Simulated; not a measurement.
RbNO3:

```xyz
5
Lattice="2.8197 1.6280 3.4603 -2.8197 1.6280 3.4603 0.0000 -3.2559 3.4603" Properties=species:S:1:pos:R:3 pbc="T T T"
Rb    0.0000    0.0000    5.2432
O     0.0000   -1.9876    3.0996
O     1.7213    0.9938    3.0996
O    -1.7213    0.9938    3.0996
N     0.0000    0.0000   10.0305
```

The cell comes from a database or a generator and needn't be the stable form of this composition.

| Item | Value |
| --- | --- |
| Program | unnamed code |
| Task | single point |
| Functional | PBE |
| Potentials or basis | built-in PAW |
| Cutoff | 420 eV (not typed: the program's choice for these potentials) |
| k mesh | 6 × 6 × 6 |
| Occupations | fermi-dirac, width 0.05 eV |
| Spin | no spin polarisation |

On this cell: pressure -0.1 GPa; largest force 0.255 eV/Å; band gap on the k mesh 3.06 eV, direct.

The same run follows on a disturbed copy (atoms moved at random, drawn with an rms of 0.05 Å):

```
CELL_PARAMETERS angstrom
2.81972 1.62797 3.46027
-2.81972 1.62797 3.46027
0.00000 -3.25594 3.46027
ATOMIC_POSITIONS crystal
Rb 0.48918 0.50474 0.51597
O 0.09449 0.10157 0.71017
O 0.70847 0.09178 0.09403
O 0.09821 0.69912 0.10507
N 0.95830 0.96240 0.96943
```

Task: What changes?

Result: The energy moves by +23.0 meV/atom; pressure -0.6 GPa; largest force 2.608 eV/Å; band gap on the k mesh 2.98 eV, direct.

Forces in eV/Å, atoms in the order of the input:
```
Rb   0.034  0.048  0.191
O    0.396 -1.114 -0.512
O   -0.989 -0.964 -0.404
O   -1.431  0.866 -0.494
N    1.990  1.164  1.220
```

Stress tensor (GPa, compression positive):
```
-0.43  3.21 -0.07
 3.21 -1.65 -0.06
-0.07 -0.06  0.31
```

A k mesh can miss the band edges.

Of two timed runs behind this (PBE single point; inputs of 5 atoms), the shorter took 2.2 s of wall time and the longer 7.5 s, on 2 threads of AMD EPYC 7B13 (Zen 3). Launch command: `dft run input.yaml --threads 2 --pin off --max-ram 5120MiB --backend cpu --events-out ev --progress --plain --runs-dir out`. The hosts were shared with other jobs. The program was a development build.
